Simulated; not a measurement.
Crystal: HgI2.

```
Hg I
1.0
     2.36680   -3.70415    0.00000
     2.36680    3.70415    0.00000
     0.00000    0.00000   13.94300
Hg I
2 4
Direct
  0.34140 0.65860 0.50390
  0.65860 0.34140 0.00390
  0.59310 0.40690 0.37110
  0.40690 0.59310 0.87110
  0.08940 0.91060 0.63680
  0.91060 0.08940 0.13680
```

Base run:

* Program: an electronic-structure code
* Functional: PBEsol
* Potentials or basis: all-electron LAPW, scalar-relativistic
* Cutoff: 299 eV
* Density cutoff: 1197 eV
* Basis error allowed: 0.001 eV/atom
* k mesh: 7 × 7 × 2
* Occupations: fermi-dirac, width 0.05 eV
* Spin: no spin polarisation

Its results: band gap on the k mesh 2.04 eV, indirect (least direct gap 2.21 eV); pressure -0.2 GPa; largest force 0.099 eV/Å.

Task: The run is repeated on the same cell with these changes: functional from PBEsol to LDA; basis error allowed from 0.001 eV/atom to 0.002 eV/atom. What comes out?

Result: Band gap on the k mesh 1.96 eV, indirect (least direct gap 2.09 eV); pressure -1.4 GPa; largest force 0.126 eV/Å.

Caveats: spin-orbit coupling is left out, which moves the levels of the heavy elements; an odd mesh through Γ misses points on the zone boundary, where band edges often lie (some runs); this functional lacks dispersion, which binds the layers, so the pressure and a relaxed spacing across them are unreliable (some runs).

Not every run made on this cell is shown here.

Wall time of the runs with 6 atoms in the input: PBEsol single point, 90 s on 4 threads of Intel Xeon Platinum 8375C (Ice Lake); LDA band structure, 3 min on 4 threads of AMD EPYC 7R43 (Zen 3). Launch command: `dft run input.yaml --threads 4 --pin off --max-ram 12288MiB --backend cpu --events-out ev --progress --plain --runs-dir out`. Each time covers all that its run computed. The hosts were shared, so the times are rough. The program was a development build.
